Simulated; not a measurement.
CaC2:

```xyz
3
Lattice="-1.9343 1.9343 3.2021 1.9343 -1.9343 3.2021 1.9343 1.9343 -3.2021" Properties=species:S:1:pos:R:3 pbc="T T T"
Ca    0.0000    0.0000    0.0000
C     0.0000    0.0000    2.5752
C     0.0000    0.0000    3.8290
```

The cell comes from a database or a generator and needn't be the stable form of this composition.

* Program: an electronic-structure code
* Task: single point
* Functional: PBE
* Potentials or basis: built-in PAW
* Cutoff: 420 eV (not typed: the program's choice for these potentials)
* k mesh: 10 × 10 × 10
* Occupations: fermi-dirac, width 0.05 eV
* Spin: no spin polarisation

On this cell: pressure 1.0 GPa; largest force 0.506 eV/Å; band gap on the k mesh 1.34 eV, indirect (least direct gap 2.37 eV).

The same run follows on a disturbed copy (atoms moved at random, drawn with an rms of 0.05 Å):

```
Ca C
1.0
    -1.93430    1.93430    3.20211
     1.93430   -1.93430    3.20211
     1.93430    1.93430   -3.20211
Ca C
1 2
Direct
  0.00834 0.01677 0.01044
  0.40709 0.40719 0.99759
  0.60455 0.60581 0.00134
```

Task: What does the disturbed cell give?

Result: The energy moves by +0.3 meV/atom; pressure 0.8 GPa; largest force 0.325 eV/Å; band gap on the k mesh 1.33 eV, indirect (least direct gap 2.36 eV).

Forces in eV/Å, atoms in the order of the input:
```
Ca  -0.099 -0.017 -0.027
C    0.066  0.017 -0.296
C    0.033  0.000  0.323
```

Stress tensor (GPa, compression positive):
```
0.66 0.02 0.09
0.02 0.68 0.05
0.09 0.05 0.93
```

A k mesh can miss the band edges.

Run times: of two timed runs behind this (PBE single point; inputs of 3 atoms), the shorter needed 2.1 s of wall time and the longer 16 s, on 2 threads of Arm Neoverse V1. Launch command: `dft run input.yaml --threads 2 --pin off --max-ram 5120MiB --backend cpu --events-out ev --progress --plain --runs-dir out`. The hosts were shared, so the times are rough. The program was a development build.
